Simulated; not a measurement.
How much do the gradients of Rb3HS2O8 depend on the method?

Cell: a measured structure from the Crystallography Open Database (COD), its atoms then relaxed with PBE in this cell.

Space group C2/c (No. 15); a = 15.0410, b = 5.8570, c = 10.0950 Å, β = 102.50°.

```csv
site,Wyckoff,site symmetry,x,y,z
Rb1,4e,2,0.5000,0.7460,0.7500
Rb3,8f,1,0.6912,0.7272,0.1520
H,4b,-1,0.5000,0.0000,0.5000
S,8f,1,0.3838,0.2202,0.5358
O13,8f,1,0.4884,0.1780,0.5564
O17,8f,1,0.3460,0.0228,0.5972
O21,8f,1,0.3471,0.2320,0.3872
O25,8f,1,0.8721,0.9372,0.6043
```

One atom of each set is listed; the run and its k-mesh use a cell of 28 atoms with edges of 8.07, 8.07, 10.10 Å.

First run. The numbers come from a DFT calculation (PBE, plane waves and PAW, scalar-relativistic, 420 eV cutoff, Γ-centred 4×4×2 k-points, Fermi–Dirac smearing 0.02 eV).

```csv
site,V_zz (10²¹ V/m²),η
Rb1,-3.70,0.03
Rb3,2.38,0.45
H,-0.34,0.94
S,3.18,0.12
O13,13.63,0.56
O17,13.14,0.05
O21,13.19,0.04
O25,13.11,0.04
```

Second run. The same atoms and settings, except that the functional is r2SCAN and the cutoff is 500 eV.

Q: Given the first result, estimate the second.

A: 

```tsv
site	V_zz	η	change of V_zz
Rb1	-4.04	0.03	-0.34
Rb3	2.47	0.43	+0.09
H	-0.28	0.42	+0.06
S	3.43	0.13	+0.25
O13	14.09	0.56	+0.46
O17	13.61	0.04	+0.47
O21	13.67	0.03	+0.48
O25	13.58	0.04	+0.47
```

The largest change of V_zz is on O21, from 13.19 to 13.67. In per cent, |V_zz| changes by +4 to +9 on Rb, +8 on S, +3 to +4 on O (all sites that start above 0.5). Where |V_zz| stays above 0.1, η moves most on H, from 0.94 to 0.42.

Without spin–orbit coupling (the program notes it for Rb) the gradients can shift by some per cent, and by up to a factor of two, as the program warns.
For the second run: The largest force is 0.8 eV/Å, so the atoms aren't at the calculated equilibrium and relaxing them would move these values.

Of two timed runs behind this (inputs of 28 atoms), the shorter took 72 s of wall time and the longer 3.1 min, on one thread of Intel Xeon 6975P-C (Granite Rapids). Launch command: `dft run input.yaml --threads 1 --pin off --max-ram 3072MiB --backend cpu --events-out ev --progress --plain --runs-dir out`. The hosts were shared, and the program was a development build.
